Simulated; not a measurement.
The system is Nb3B4.

```
Nb B
1.0
    -1.56850    1.65250    7.41000
     1.56850   -1.65250    7.41000
     1.56850    1.65250   -7.41000
Nb B
3 4
Direct
  0.00000 0.50000 0.50000
  0.82000 0.82000 0.00000
  0.18000 0.18000 0.00000
  0.62400 0.62400 0.00000
  0.37600 0.37600 0.00000
  0.55600 0.05600 0.50000
  0.44400 0.94400 0.50000
```

- Program: an electronic-structure code
- Task: relaxation of cell and atoms
- Functional: LDA
- Potentials or basis: built-in PAW
- Cutoff: 420 eV (not typed: the program's choice for these potentials)
- k mesh: 12 × 12 × 12
- Occupations: fermi-dirac, width 0.05 eV
- Spin: no spin polarisation

At the start: volume 10.98 Å³/atom.

Question: Where does the relaxation end?

Answer: It ends after 10 steps and the volume is 10.11 Å³/atom (-7.8 %); space group Immm (No. 71, to 0.05 Å).

Step by step:
```tsv
step	energy change (eV)	largest force (eV/Å)	volume (Å³)
1	0.0000	2.6019	76.83
2	-0.7570	1.4429	70.68
3	-0.8240	0.4335	70.06
4	-0.8596	0.1605	70.92
5	-0.8625	0.0250	70.83
6	-0.8625	0.0029	70.81
7	-0.8625	0.0001	70.81
8	-0.8588	0.0007	70.81
9	-0.8588	0.0000	70.80
10	-0.8588	0.0000	70.80
```

Final structure:
```
CELL_PARAMETERS angstrom
-1.55560 1.63127 6.97494
1.55560 -1.63127 6.97494
1.55560 1.63127 -6.97494
ATOMIC_POSITIONS crystal
Nb 0.00000 0.50000 0.50000
Nb 0.81481 0.81481 0.00000
Nb 0.18519 0.18519 0.00000
B 0.63215 0.63215 0.00000
B 0.36785 0.36785 0.00000
B 0.56430 0.06430 0.50000
B 0.43570 0.93570 0.50000
```

Caveat: the plane-wave basis is chosen anew once the cell has moved, so the energies of steps on either side of that aren't comparable; the PAW data sets come from PBE, with cores solved anew for the run's functional, which leaves a small shift of forces and pressure.

The LDA cell relaxation behind this (7 atoms in its input) took 5.5 min (wall time) on 4 threads of Intel Xeon at 2.5 GHz (Skylake/Cascade Lake), with a peak memory of 0.83 GiB. The command was `dft run input.yaml --threads 4 --pin off --max-ram 11264MiB --backend cpu --events-out ev --progress --plain --runs-dir out`. The host was shared, and the program was a development build.
